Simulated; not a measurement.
Space group Pm-3m (No. 221). a = 3.875 Å, b = 3.875 Å, c = 3.875 Å, α = 90.00°, β = 90.00°, γ = 90.00°
| atom | site | symmetry | x | y | z |
| --- | --- | --- | --- | --- | --- |
| Zn | 1a | m-3m | 0.0000 | 0.0000 | 0.0000 |
| Pt | 3c | 4/mm.m | 0.0000 | 0.5000 | 0.5000 |

Equation of state of this ZnPt$_{3}$ structure (not necessarily the ground state), with shape and atoms relaxed at each volume where symmetry leaves them free. It has no gap at any of these volumes. These are results of DFT PBEsol, scalar-relativistic, plane waves, PAW, not measurements.

Plane waves to 420 eV, a k mesh through Γ of 12×12×12 on the computed 4-atom cell and Gaussian smearing (0.10 eV); no spin polarisation.

```csv
V (Å³/atom),E − E(largest V) (meV/atom),P (GPa)
13.670,9.66,17.90
14.107,-25.22,8.12
14.543,-35.79,0.01
14.979,-26.23,-6.71
15.415,0.00,-12.26
```

Fit a third-order Birch–Murnaghan equation to E(V).

V0 = 14.54 Å³/atom, B0 = 246 GPa, B0' = 5.3.

Spin-orbit coupling is left out, which matters for the bands of heavy elements.

Wall times with 4 atoms in the input, where recorded: PBEsol single point (7 runs), 9.2 to 11 s each on one thread of Arm Neoverse V2; PBEsol cell relaxation, 86 s on one thread of Arm Neoverse N1. Each time covers all that its run computed. The hosts were shared, and the program was a development build.
